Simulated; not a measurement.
TlBiS2: what symmetry allows forces and stress to be

```
CELL_PARAMETERS angstrom
2.04099 1.17837 7.68881
-2.04099 1.17837 7.68881
0.00000 -2.35673 7.68881
ATOMIC_POSITIONS crystal
Tl 0.50000 0.50000 0.50000
Bi 0.00000 0.00000 0.00000
S 0.25593 0.25593 0.25593
S 0.74407 0.74407 0.74407
```

Theory: DFT PBE, scalar-relativistic, plane waves, PAW.

Plane waves to 420 eV, a k mesh through Γ of 12×12×12 on the computed 4-atom cell and Gaussian smearing (0.05 eV); no spin polarisation.

This distorted cell has space group R-3m, with 12 operations.

Question: Without a calculation: in which directions can each atom feel a force?

Answer: A force must be left unchanged by every operation that keeps its atom in place, so it lies in the space that those operations leave fixed. Atoms that the group maps onto each other feel forces of one size.
| atom | site symmetry | operations at the site | equivalent to atom | allowed force (Cartesian) |
| --- | --- | --- | --- | --- |
| Tl1 | -3m | 12 | 1 | none |
| Bi2 | -3m | 12 | 2 | none |
| S3 | 3m | 6 | 3 | along (0.00, 0.00, 1.00) |
| S4 | 3m | 6 | 3 | along (0.00, 0.00, 1.00) |

That leaves 1 independent force component of 12. A relaxation in this cell that keeps the symmetry moves the atoms in these directions alone.

Question: And the stress tensor?

Answer: It must be invariant under the point group, which leaves 2 independent components: yz, xz, xy vanish; xx = yy.

Question: Do the computed values obey this?

Answer: Yes. Forces (eV/Å):
```
Tl1  0.000  0.000  0.000
Bi2  0.000  0.000  0.000
S3   0.000  0.000  1.051
S4   0.000  0.000 -1.051
```

Stress (GPa, compression positive, xx yy zz yz xz xy): -0.43 -0.43 -4.15 0.00 0.00 0.00. The program imposes the same operations on density, forces and stress, so this confirms the analysis and is no independent test of the calculation.

Spin–orbit coupling is left out, which can shift energies with elements as heavy as these.

Cost: the PBE single point behind this (4 atoms in its input) took 48 s of wall time on one thread (processor not recorded). The command was `dft run input.yaml --threads 1 --pin off --max-ram 1331MiB --backend cpu --events-out ev --progress --plain --runs-dir out`. The program was a development build.
